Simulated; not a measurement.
# CSO (R3m): notebook

One crystal, CSO, is run at these levels: r2SCAN0 form with a typed share of exact exchange, r2SCAN0; tasks: single point.

Program: an electronic-structure code. These are calculated values, not measurements. Logs are shortened: lines on timing, memory, paths and dates and some standing lists are left out, and cuts for length are marked.

## (1) The structure

The structure is trigonal, space group R3m (No. 160). Conventional cell: a = 6.588 Å, b = 6.588 Å, c = 6.071 Å, α = 90.00°, β = 90.00°, γ = 120.00°. S (site symmetry 3m) has 1 C at 1.56 Å as nearest neighbours. Around O (site symmetry 3m) lie 1 C at 1.18 Å. Around C (site symmetry 3m) lie 1 O at 1.18 Å.

The cell comes from a database or a generator and needn't be the stable form of this composition.

## (2) Single point, r2SCAN0 form with a typed share of exact exchange

Input file input.yaml:

```yaml
crystal:
  lattice:
    - [3.2939890256, 1.9017854506, 2.0235195782]
    - [-3.2939890256, 1.9017854506, 2.0235195782]
    - [0.0, -3.8035709013, 2.0235195782]
  atoms:
    - { symbol: S, position: [0.541004, 0.541004, 0.541004] }
    - { symbol: O, position: [0.991493, 0.991493, 0.991493] }
    - { symbol: C, position: [0.797703, 0.797703, 0.797703] }
hamiltonian:
  xc: r2scan
  pseudopotentials: { kind: paw }
kpoints:
  mp_grid: { grid: [4, 4, 4] }
scf:
  occupations: { method: fermi_dirac, width: 0.05 }
output:
  forces: true
  stress: true
  eigenvalues: true
  write_density: true
  write_potential: true
  elf: true
  volumetric_format: npy
```

Potentials or basis: built-in PAW.

Launch:

```console
dft run input.yaml --threads 2 --pin off --max-ram 5632MiB --backend cpu --events-out ev --progress --plain --runs-dir out
```

Output:

```text
Warning: RAYON_NUM_THREADS=2 ignored (pool sized by the plan → 2); use --threads N
Engine: dft, x86_64-unknown-linux-gnu
Pseudopotentials: kind: paw
Pseudopotential: S, paw, valence charge 6, recommended cutoff 500 eV (meta_gga), S.paw
Pseudopotential: O, paw, valence charge 6, recommended cutoff 500 eV (meta_gga), O.paw
Pseudopotential: C, paw, valence charge 4, recommended cutoff 500 eV (meta_gga), C.paw
Functional definition: r2SCAN
  parameter k0 = 0.174
  parameter k1 = 0.065
  parameter a1 = 4.9479
  exchange = r2scan_x(k0 = k0, k1 = k1, a1 = a1)
  correlation = r2scan_c
Crystal: 3 atoms, lattice volume = 76.058 Å³
Basis set: ecut = 500 eV, 1927 PW (Γ), exchange–correlation on 128×128×128 points (64 copies of the dense FFT grid, shifted against one another)
Bands: 12, of which v1, the nominal top of the filled ones, is band 8 counted from 1 (7 counted from 0)
Symmetry: 6 space group operations
Space group: R3m (ITA 160), of the structure as read, at distance tolerance 4.2e-5 Å
k-points: 13 of 64 (time reversal used)
Non-local potential: S, projectors of the file, l = 0: 2, l = 1: 2, l = 2: 2
Non-local potential: O, projectors of the file, l = 0: 2, l = 1: 2, l = 2: 1
Non-local potential: C, projectors of the file, l = 0: 2, l = 1: 2, l = 2: 1
PAW form: soft (Blöchl's): semilocal exchange-correlation on the pseudo side does not see the compensation charge
PAW frozen core: S, regenerated for the run's functional (the file was generated under x = pbe(κ = 0.804, μ = 0.2195149727645171), c = pbe(β = 0.06672455060314922))
PAW frozen core: O, regenerated for the run's functional (the file was generated under x = pbe(κ = 0.804, μ = 0.2195149727645171), c = pbe(β = 0.06672455060314922))
PAW frozen core: C, regenerated for the run's functional (the file was generated under x = pbe(κ = 0.804, μ = 0.2195149727645171), c = pbe(β = 0.06672455060314922))
PAW one-centre angular grid: S, 302 points (default); XC on 160 Gauss nodes
PAW one-centre angular grid: O, 302 points (default); XC on 160 Gauss nodes
PAW one-centre angular grid: C, 302 points (default); XC on 239 of its mesh's 2573 points in the sphere
Initial density: superposition of atomic densities (neutral atoms: chi_scale 0, normalization atom), corrected by the library's trained network
Initial wavefunctions: pseudopotential atomic-orbital guess
Functional: x = r2scan, c = r2scan; τ floored in thin density (d = 2e-4 eV/Å³)
SCF iter   1: F=—  HF=-1725.057159 eV  |F-HF|=—  |Δ(HF+E_count)|=         —  Δρ=9.70e-3  dr2=9.26e-2  dr2_τ=3.05e-1  ethr=1.77e-3  ⟨swp⟩=6.1  Hψ=1117  notcnv=0
preconditioner: auto → none  [insulator: Δε(μ)=5.450 eV  Ē_g=12.102 eV  σ=0.050 eV  W_gap=1.00  n_scr=12 (ndim 8)  ℏωp=15.9 eV  f_vac=0.210  D(μ)=0.00/eV (n_scr^D=0)  ε∞_Penn≈2.7]
SCF iter   2: F=—  HF=-1725.066964 eV  |F-HF|=—  |Δ(HF+E_count)|=   9.81e-3  Δρ=6.69e-3  dr2=3.68e-2  dr2_τ=7.73e-3  ethr=5.79e-4  ⟨swp⟩=2.8  Hψ=426  notcnv=0
SCF iter   3: F=—  HF=-1725.057536 eV  |F-HF|=—  |Δ(HF+E_count)|=   9.43e-3  Δρ=2.12e-3  dr2=1.54e-3  dr2_τ=1.14e-4  ethr=2.30e-4  ⟨swp⟩=2.0  Hψ=286  notcnv=0
SCF iter   4: F=—  HF=-1725.056283 eV  |F-HF|=—  |Δ(HF+E_count)|=   1.25e-3  Δρ=1.02e-3  dr2=8.75e-4  dr2_τ=7.60e-5  ethr=9.62e-6  ⟨swp⟩=2.4  Hψ=251  notcnv=0
SCF iter   5: F=—  HF=-1725.056083 eV  |F-HF|=—  |Δ(HF+E_count)|=   2.00e-4  Δρ=2.90e-4  dr2=3.32e-5  dr2_τ=5.39e-6  ethr=5.47e-6  ⟨swp⟩=2.2  Hψ=261  notcnv=0
SCF iter   6: F=—  HF=-1725.056076 eV  |F-HF|=—  |Δ(HF+E_count)|=   7.15e-6  Δρ=8.80e-5  dr2=2.74e-6  dr2_τ=2.69e-7  ethr=2.08e-7  ⟨swp⟩=2.2  Hψ=239  notcnv=0
SCF iter   7: F=-1725.056076 eV  HF=-1725.056076 eV  |F-HF|=5.80e-8  |Δ(HF+E_count)|=   8.98e-8  Δρ=1.31e-5  dr2=8.14e-8  dr2_τ=4.77e-9  ethr=6.25e-10  ⟨swp⟩=8.3  Hψ=1240  notcnv=0
SCF 1 converged in 7 iterations: F = -1725.056076 eV  dr2 = 8.14e-8
SCF converged after 7 iterations
Free energy (F): -1725.056076 eV
Harris-Foulkes:  -1725.056076 eV  (|F-HF|=5.80e-8)
Internal energy: -1725.056076 eV  (E = F + TS)
E sigma→0 (E₀):  -1725.056076 eV
Fermi energy:    0.591602 eV
--- Per-component energies (eV) ---
  E_band       = -147.063929
  E_kinetic    = 364.388535
  E_local      = -1038.883826  (includes V_loc(G=0)·N_el)
  E_nonlocal   = 104.149212
  E_hartree    = 357.911750
  E_xc         = -207.347573
  E_vxc        = -260.576643  (∫ρ·V_xc dr)
  E_paw        = -870.101556  (= ΣΔE_a)
  E_vpaw       = -48.461618  (= ΣTr[D̂ρ^β])
  E_aug_tail   = 0.000998  (compensation charges beyond the density's cutoff)
  E_vtau       = 16.498504  (kinetic-family band-sum trace: ∫τ·v_τ [+ j·A + Jᵃ·Aᵃ] dr)
  E_ewald      = -435.007134
  E_core_change = -0.166481  (= ΣΔE_core)
  E_smearing   = -0.000000  (= −TS)
  E_closure    = 0.000000  (closes the sum)
  Σ components = -1725.056076   (vs F -1725.056076, Δ=0.00e0)
--- Forces (eV/Å), atoms counted from 1 ---
  atom   1  S      0.00000000    -0.00000000     0.11865652
  atom   2  O      0.00000000     0.00000000    -1.59008618
  atom   3  C      0.00000000    -0.00000000     1.47178046
  max |Σ_I F_I| component: 3.51e-4 eV/Å
--- Stress (GPa, compression-positive) ---
       -0.287738       0.000000      -0.000000
        0.000000      -0.287738       0.000000
       -0.000000       0.000000      -4.633341
  P = ⅓ Tr σ = -1.7363 GPa (-17.363 kbar)
--- Band table (eV; the first three rows and the last of 13) ---
  k-point 0: bands = ["-24.3591", "-16.1523", "-8.9022", "-6.3377", "-6.3377", "-6.3338", "-2.2379", "-2.2379", "3.2918", "3.2918", "4.1550", "7.0311"]
  k-point 1: bands = ["-24.3550", "-16.1487", "-8.7356", "-6.6605", "-6.3891", "-6.3452", "-2.3909", "-2.1704", "3.3552", "3.5417", "5.0989", "7.0021"]
  k-point 2: bands = ["-24.3508", "-16.1450", "-8.5178", "-6.9964", "-6.4727", "-6.3525", "-2.5316", "-2.1014", "3.4180", "3.8670", "6.5951", "6.9309"]
  k-point 12: bands = ["-24.3391", "-16.0740", "-8.6040", "-6.7874", "-6.6724", "-6.6724", "-2.5896", "-2.5896", "4.0618", "4.0618", "6.0380", "8.1526"]
```

Wall time 1.6 s (2 threads of Intel Xeon 6975P-C (Granite Rapids), shared host); peak memory 0.48 GiB.

Results:

```
Free energy            : -1725.0561 eV
Pressure               : -1.7 GPa
Largest force          : 1.590 eV/Å
Band gap on the k mesh : 5.39 eV, indirect (least direct gap 5.52 eV)
```

Forces in eV/Å, atoms in the order of the input:
```
S    0.000  0.000  0.119
O    0.000  0.000 -1.590
C    0.000  0.000  1.472
```

Stress tensor (GPa, compression positive):
```
-0.29  0.00  0.00
 0.00 -0.29  0.00
 0.00  0.00 -4.63
```

Levels at points of the mesh, in eV from the valence-band top:
| k point | band 6 | band 7 | band 8 | band 9 | band 10 | band 11 |
| --- | --- | --- | --- | --- | --- | --- |
| (0.00, 0.00, 0.00) | -4.23 | -0.14 | -0.14 | 5.39 | 5.39 | 6.26 |
| (0.00, 0.00, -0.50) | -4.25 | -0.43 | 0.00 | 5.52 | 5.97 | 8.70 |
| (0.00, -0.50, -0.50) | -4.27 | -0.18 | -0.15 | 5.42 | 5.76 | 7.64 |
| (-0.50, -0.50, -0.50) | -4.57 | -0.49 | -0.49 | 6.16 | 6.16 | 8.14 |

Caveat: the PAW data sets come from PBE, with cores solved anew for the run's functional, which leaves a small shift of forces and pressure; forces of over 1 eV/Å show positions far from the minimum, so gaps and moduli don't describe the material at rest. A k mesh can miss the band edges.

## (3) Single point, r2SCAN0 form with a typed share of exact exchange

input.yaml: that of step 2 with these lines changed.

```diff
@@ -10,3 +10,3 @@
 hamiltonian:
-  xc: r2scan
+  xc: { exchange: r2scan, correlation: r2scan, exx: { coeff: 0.1 } }
   pseudopotentials: { kind: paw }
@@ -20,5 +20 @@
   eigenvalues: true
-  write_density: true
-  write_potential: true
-  elf: true
-  volumetric_format: npy
```

Potentials or basis: built-in PAW.

Launch:

```console
dft run input.yaml --threads 2 --pin off --max-ram 5632MiB --backend cpu --events-out ev --progress --plain --runs-dir out
```

Wall time 15 s (2 threads of Intel Xeon 6975P-C (Granite Rapids), shared host); peak memory 1.4 GiB.

Results (log left out):

| Quantity | Value |
| --- | --- |
| Free energy | -1724.6656 eV |
| Pressure | -2.3 GPa |
| Largest force | 2.120 eV/Å |
| Band gap on the k mesh | 6.16 eV, indirect (least direct gap 6.30 eV) |

Forces in eV/Å, atoms in the order of the input:
```
S    0.000  0.000  0.281
O    0.000  0.000 -2.120
C    0.000  0.000  1.839
```

Stress tensor (GPa, compression positive):
```
-0.27  0.00  0.00
 0.00 -0.27  0.00
 0.00  0.00 -6.49
```

Levels at points of the mesh, in eV from the valence-band top:
```
              k point  band 4  band 5  band 6  band 7  band 8  band 9  band 10  band 11  band 12
   (0.00, 0.00, 0.00)   -4.46   -4.46   -4.40   -0.14   -0.14    6.16     6.16     6.92     9.97
  (0.00, 0.00, -0.50)   -5.08   -4.58   -4.47   -0.45    0.00    6.30     6.77     9.41     9.86
 (0.00, -0.50, -0.50)   -4.95   -4.59   -4.46   -0.20   -0.15    6.18     6.56     8.42    10.16
(-0.50, -0.50, -0.50)   -4.85   -4.80   -4.80   -0.51   -0.51    6.98     6.98     8.96    10.94
```

Caveat: the PAW data sets come from PBE, with cores solved anew for the run's functional, which leaves a small shift of forces and pressure; forces of over 1 eV/Å show positions far from the minimum, so gaps and moduli don't describe the material at rest; the thresholds are loose for stress. A k mesh can miss the band edges.

## (4) Single point, r2SCAN0 form with a typed share of exact exchange

input.yaml: that of step 3 with these lines changed.

```diff
@@ -10,3 +10,3 @@
 hamiltonian:
-  xc: { exchange: r2scan, correlation: r2scan, exx: { coeff: 0.1 } }
+  xc: { exchange: r2scan, correlation: r2scan, exx: { coeff: 0.15 } }
   pseudopotentials: { kind: paw }
```

Potentials or basis: built-in PAW.

Launch:

```console
dft run input.yaml --threads 2 --pin off --max-ram 5632MiB --backend cpu --events-out ev --progress --plain --runs-dir out
```

Output:

```text
Warning: output.stress: scf.convergence.dr2_threshold = 1e-7 eV (the SCF's general default) is looser than the 3e-10 eV advised for a printed stress (1e-10 eV for each atom of the cell: 3). What an SCF threshold leaves in a stress goes as its square root, and in the free energy as the threshold itself, and one threshold admits the most on a small cell: of the crystals measured, under no hybrid functional and no lock of the moments, on runs that ended without the residual-converged pass, on stresses that held no estimate of that error, the worst erred by over 100 MPa in a component at 1e-7 eV an atom and by under 5 at 1e-10. Set scf.convergence.dr2_threshold to 3e-10 eV or tighter. The threshold is an SCF's pass mark: one that does not reach it within its budget of iterations ends unconverged, or closes short of it on a stop that the run arms, and scf.convergence.dr2_threshold's page says what that costs each kind of run
Warning: output.stress: scf.exx.energy_threshold = 1e-6 eV is looser than the 3e-8 eV advised for a stress under a hybrid functional (1e-8 eV for each atom of the cell: 3). Every SCF of the exchange loop can meet its threshold on dr2 while the loop round them stops early: no threshold on dr2 bounds what that leaves in the stress. Set scf.exx.energy_threshold to 3e-8 eV or tighter. The threshold is the loop's pass mark: a loop that does not reach it within its budget of cycles ends unconverged, and scf.exx.energy_threshold's page has the law
Warning: RAYON_NUM_THREADS=2 ignored (pool sized by the plan → 2); use --threads N
Engine: dft, x86_64-unknown-linux-gnu
Pseudopotentials: kind: paw
Pseudopotential: S, paw, valence charge 6, recommended cutoff 500 eV (meta_gga), S.paw
Pseudopotential: O, paw, valence charge 6, recommended cutoff 500 eV (meta_gga), O.paw
Pseudopotential: C, paw, valence charge 4, recommended cutoff 500 eV (meta_gga), C.paw
Functional definition: unnamed
  parameter a_1 = 0.15
  exchange = (1 - a_1)*r2scan_x + a_1*exact_x
  correlation = r2scan_c
Crystal: 3 atoms, lattice volume = 76.058 Å³
Basis set: ecut = 500 eV, 1927 PW (Γ), exchange–correlation on 128×128×128 points (64 copies of the dense FFT grid, shifted against one another)
Bands: 12, of which v1, the nominal top of the filled ones, is band 8 counted from 1 (7 counted from 0)
Symmetry: 6 space group operations
Space group: R3m (ITA 160), of the structure as read, at distance tolerance 4.2e-5 Å
k-points: 13 of 64 (time reversal used)
Non-local potential: S, projectors of the file, l = 0: 2, l = 1: 2, l = 2: 2
Non-local potential: O, projectors of the file, l = 0: 2, l = 1: 2, l = 2: 1
Non-local potential: C, projectors of the file, l = 0: 2, l = 1: 2, l = 2: 1
PAW form: soft (Blöchl's): semilocal exchange-correlation on the pseudo side does not see the compensation charge
PAW frozen core: S, regenerated for the run's functional, and the local potential with it (the file was generated under x = pbe(κ = 0.804, μ = 0.2195149727645171), c = pbe(β = 0.06672455060314922))
PAW frozen core: O, regenerated for the run's functional, and the local potential with it (the file was generated under x = pbe(κ = 0.804, μ = 0.2195149727645171), c = pbe(β = 0.06672455060314922))
PAW frozen core: C, regenerated for the run's functional, and the local potential with it (the file was generated under x = pbe(κ = 0.804, μ = 0.2195149727645171), c = pbe(β = 0.06672455060314922))
PAW one-centre angular grid: S, 302 points (default); XC on 160 Gauss nodes
PAW one-centre angular grid: O, 302 points (default); XC on 160 Gauss nodes
PAW one-centre angular grid: C, 302 points (default); XC on 239 of its mesh's 2573 points in the sphere
Initial density: superposition of atomic densities (neutral atoms: chi_scale 0, normalization atom), corrected by the library's trained network
Initial wavefunctions: pseudopotential atomic-orbital guess
[... 32 lines left out ...]
hybrid outer 2: dexx = +1.470e-8 eV, tail = 2.93e-10 eV, Δε = 5.18e-4 eV (about 9.84e-6 eV left of the loop's levels), ΔF = 8.25e-3 eV/Å (tail 7.42e-4)
hybrid SCF converged: 2 outer / 12 inner (+3 warm-up), last move |dexx| = 1.47e-8 eV, tail = 2.93e-10 eV
Stability not checked: this state was not tested for a lower state beside it, because the functional holds exact exchange (a hybrid, or Hartree-Fock), whose exchange loop this test does not read (fock_operator; see scf.lower_state_search)
Free energy (F): -1724.474298 eV
Frozen-core exchange: fock
Harris-Foulkes:  -1724.474298 eV  (|F-HF|=2.73e-11)
Internal energy: -1724.474298 eV  (E = F + TS)
E sigma→0 (E₀):  -1724.474298 eV
Fermi energy:    0.523890 eV
--- Per-component energies (eV) ---
  E_band       = -163.645597
  E_kinetic    = 364.189198
  E_local      = -1037.828465  (includes V_loc(G=0)·N_el)
  E_nonlocal   = 103.545949
  E_hartree    = 357.621260
  E_xc         = -179.020843
  E_vxc        = -222.638426  (∫ρ·V_xc dr)
  E_exx        = -27.131474  (= α·E_x^exact, valence–valence)
  E_paw        = -870.630705  (= ΣΔE_a)
  E_vpaw       = -44.762573  (= ΣTr[D̂ρ^β])
  E_aug_tail   = 0.000994  (compensation charges beyond the density's cutoff)
  E_vtau       = 12.868272  (kinetic-family band-sum trace: ∫τ·v_τ [+ j·A + Jᵃ·Aᵃ] dr)
  E_ewald      = -435.007134
  E_core_change = -0.213077  (= ΣΔE_core)
  E_smearing   = -0.000000  (= −TS)
  E_closure    = -0.000000  (closes the sum)
  Σ components = -1724.474298   (vs F -1724.474298, Δ=0.00e0)
--- Forces (eV/Å), atoms counted from 1 ---
  atom   1  S      0.00000000    -0.00000000     0.35937015
  atom   2  O      0.00000000     0.00000000    -2.38007061
  atom   3  C     -0.00000000    -0.00000000     2.02070161
  max |Σ_I F_I| component: 1.14e-6 eV/Å
--- Stress (GPa, compression-positive) ---
       -0.255560       0.000000      -0.000000
        0.000000      -0.255560       0.000000
       -0.000000       0.000000      -7.388261
  P = ⅓ Tr σ = -2.6331 GPa (-26.331 kbar)
--- Band table (eV; the first three rows and the last of 13) ---
  k-point 0: bands = ["-26.0318", "-17.4560", "-10.0334", "-7.3131", "-7.3131", "-7.2328", "-2.8880", "-2.8880", "3.8007", "3.8007", "4.5033", "7.6530"]
  k-point 1: bands = ["-26.0274", "-17.4526", "-9.8683", "-7.5953", "-7.3306", "-7.3211", "-3.0531", "-2.8168", "3.8751", "4.0611", "5.4911", "7.6148"]
  k-point 2: bands = ["-26.0230", "-17.4491", "-9.6589", "-7.9196", "-7.4214", "-7.3289", "-3.2052", "-2.7441", "3.9495", "4.4261", "7.0245", "7.5348"]
  k-point 12: bands = ["-26.0107", "-17.3738", "-9.7406", "-7.6799", "-7.6589", "-7.6589", "-3.2699", "-3.2699", "4.6468", "4.6468", "6.6201", "8.5332"]
```

It took 17 s on 2 threads of Intel Xeon 6975P-C (Granite Rapids), shared host; peak memory 1.4 GiB.

Results:

```
Free energy            : -1724.4743 eV
Pressure               : -2.6 GPa
Largest force          : 2.380 eV/Å
Band gap on the k mesh : 6.54 eV, indirect (least direct gap 6.69 eV)
```

Forces in eV/Å, atoms in the order of the input:
```
S    0.000  0.000  0.359
O    0.000  0.000 -2.380
C    0.000  0.000  2.021
```

Levels at points of the mesh, in eV from the valence-band top:
```tsv
k point	band 6	band 7	band 8	band 9	band 10	band 11
(0.00, 0.00, 0.00)	-4.49	-0.14	-0.14	6.54	6.54	7.25
(0.00, 0.00, -0.50)	-4.58	-0.46	0.00	6.69	7.17	9.77
(0.00, -0.50, -0.50)	-4.55	-0.20	-0.16	6.57	6.95	8.81
(-0.50, -0.50, -0.50)	-4.91	-0.53	-0.53	7.39	7.39	9.36
```

Caveat: the PAW data sets come from PBE, with cores solved anew for the run's functional, which leaves a small shift of forces and pressure; forces of over 1 eV/Å show positions far from the minimum, so gaps and moduli don't describe the material at rest; the thresholds are loose for stress.

## (5) Single point, r2SCAN0

input.yaml: that of step 4 with these lines changed.

```diff
@@ -10,3 +10,3 @@
 hamiltonian:
-  xc: { exchange: r2scan, correlation: r2scan, exx: { coeff: 0.15 } }
+  xc: { exchange: r2scan, correlation: r2scan, exx: { coeff: 0.25 } }
   pseudopotentials: { kind: paw }
```

Launch:

```console
dft run input.yaml --threads 2 --pin off --max-ram 5632MiB --backend cpu --events-out ev --progress --plain --runs-dir out
```

It took 16 s on 2 threads of Intel Xeon 6975P-C (Granite Rapids), shared host; peak memory 1.4 GiB.

The run converged. Its results:

```
Free energy            : -1724.0996 eV
Pressure               : -3.2 GPa
Largest force          : 2.889 eV/Å
Band gap on the k mesh : 7.31 eV, indirect (least direct gap 7.46 eV)
```

Forces in eV/Å, atoms in the order of the input:
```
S    0.000  0.000  0.509
O    0.000  0.000 -2.889
C    0.000  0.000  2.380
```

Stress tensor (GPa, compression positive):
```
-0.24  0.00  0.00
 0.00 -0.24  0.00
 0.00  0.00 -9.15
```

Levels at points of the mesh, in eV from the valence-band top:
```tsv
k point	band 6	band 7	band 8	band 9	band 10	band 11
(0.00, 0.00, 0.00)	-4.66	-0.15	-0.15	7.31	7.31	7.91
(0.00, 0.00, -0.50)	-4.81	-0.48	0.00	7.48	7.97	10.47
(0.00, -0.50, -0.50)	-4.73	-0.22	-0.16	7.33	7.75	9.59
(-0.50, -0.50, -0.50)	-5.10	-0.55	-0.55	8.21	8.21	10.18
```

Caveat: the PAW data sets come from PBE, with cores solved anew for the run's functional, which leaves a small shift of forces and pressure; forces of over 1 eV/Å show positions far from the minimum, so gaps and moduli don't describe the material at rest; the thresholds are loose for stress.

## (6) The runs side by side

| level | share of exact exchange | gap on the mesh (eV) | pressure (GPa) | largest force (eV/Å) |
| --- | --- | --- | --- | --- |
| r2SCAN0 form with a typed share of exact exchange | 0 | 5.39 | -1.7 | 1.59 |
| r2SCAN0 form with a typed share of exact exchange | 0.1 | 6.16 | -2.3 | 2.12 |
| r2SCAN0 form with a typed share of exact exchange | 0.15 | 6.54 | -2.6 | 2.38 |
| r2SCAN0 | 0.25 | 7.31 | -3.2 | 2.89 |

Alike in all rows: task single point; potentials or basis built-in PAW; no spin polarisation; cell as given; k mesh 4 × 4 × 4; cutoff (eV) 500; smearing fermi-dirac 0.05 eV.

On the cell as given the gap runs from 5.39 eV (r2SCAN0 form with a typed share of exact exchange) to 7.31 eV (r2SCAN0). The pressure there spans -3.2 GPa (r2SCAN0) to -1.7 GPa (r2SCAN0 form with a typed share of exact exchange); a positive pressure means that this level wants a larger cell, a negative one a smaller.

Caveats: the PAW data sets come from PBE, with cores solved anew for the run's functional, which leaves a small shift of forces and pressure; forces of over 1 eV/Å show positions far from the minimum, so gaps and moduli don't describe the material at rest; the thresholds are loose for stress (some runs).

Total energies depend on the potentials used, so only differences within one code and one set of settings carry meaning.
